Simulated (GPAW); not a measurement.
**ZnSnSb2 in GPAW: convergence with k mesh**

Input of the first run (k mesh 2 × 2 × 1); the others differ in this setting and in those tied to it:

File run.py:

```python
from ase import Atoms
from ase.dft.bandgap import bandgap
from ase.io import write
from ase.units import GPa
from gpaw import GPAW, PW, setup_paths

setup_paths.insert(0, '.')

atoms = Atoms(['Sb', 'Sb', 'Sn', 'Zn'],
              cell=[[4.48564403, 0.0, 0.0],
                    [0.0, 4.48564403, 0.0],
                    [0.0, 0.0, 6.27554225]],
              scaled_positions=[[0.5, 0.0, 0.77759658],
                                [0.0, 0.5, 0.22240342],
                                [0.5, 0.5, 0.5],
                                [0.0, 0.0, 0.0]],
              pbc=True)

calc = GPAW(mode=PW(600),
            xc='PBEsol',
            kpts={'size': (2, 2, 1), 'gamma': True},
            occupations={'name': 'fermi-dirac', 'width': 0.05},
            nbands=43,
            convergence={'density': 1e-05, 'energy': 1e-05},
            maxiter=100,
            txt='gpaw.txt')
atoms.calc = calc
energy = atoms.get_potential_energy()
forces = atoms.get_forces()
stress = atoms.get_stress()
calc.write('gs.gpw')
write('result.traj', atoms)
print(f'Energy: {energy:.6f} eV')
print('Forces (eV/A):')
print(forces.round(4))
print('Stress (GPa):', (stress / GPa).round(3))
print('Fermi level:', round(calc.get_fermi_level(), 4), 'eV')
print(f'Gap: {bandgap(calc)[0]:.4f} eV, direct: {bandgap(calc, direct=True)[0]:.4f} eV')
```

Potentials or basis: PAW data sets generated in the run's folder for this functional, pw.

The run is started by

```bash
$ gpaw-setup -f PBEsol Sb Sn Zn
$ OMP_NUM_THREADS=1 python run.py
```

The cell comes from a database or a generator and needn't be the stable form of this composition.

Hardware: 1 thread of Intel(R) Xeon(R) Platinum 8488C (Sapphire Rapids), with other jobs on the host.

Q: The values tried are 2 × 2 × 1, 2 × 2 × 2, 3 × 3 × 2, 3 × 3 × 3, 4 × 4 × 3, 5 × 5 × 4, 6 × 6 × 4, 7 × 7 × 5, 8 × 8 × 6, loosest first. From which on does the largest force stay within 0.005 eV/Å of the tightest run that finished?

A: From 6 × 6 × 4 on.

| k mesh | energy less the tightest run, at zero smearing (meV/atom) | pressure (GPa) | largest force (eV/Å) | SCF cycles | CPU time (s) | peak memory (GiB) |
| --- | --- | --- | --- | --- | --- | --- |
| 2 × 2 × 1 | 366.81 | 2.98 | 0.378 | 12 | 16 | 0.2 |
| 2 × 2 × 2 | 353.49 | 2.32 | 0.160 | 11 | 23 | 0.21 |
| 3 × 3 × 2 | 65.21 | -0.31 | 0.089 | 11 | 23 | 0.21 |
| 3 × 3 × 3 | 88.08 | -0.44 | 0.034 | 11 | 23 | 0.21 |
| 4 × 4 × 3 | 23.76 | -0.86 | 0.064 | 11 | 40 | 0.22 |
| 5 × 5 × 4 | 8.43 | -0.97 | 0.052 | 11 | 52 | 0.25 |
| 6 × 6 × 4 | 1.57 | -0.99 | 0.064 | 11 | 85 | 0.3 |
| 7 × 7 × 5 | 1.55 | -1.01 | 0.058 | 11 | 86 | 0.3 |
| 8 × 8 × 6 | 0.00 | -1.05 | 0.063 | 11 | 160 | 0.42 |

Against the tightest run, the pressure stays within 0.1 GPa from 5 × 5 × 4 on. Not settled before the last step: the energy (to 1 meV/atom). Meshes of other sizes hit other points, so gaps and Fermi surfaces needn't settle smoothly. The tightest run that finished is the yardstick and may itself not be fully converged.

Spin-orbit coupling is left out, which matters for the levels of Sb.
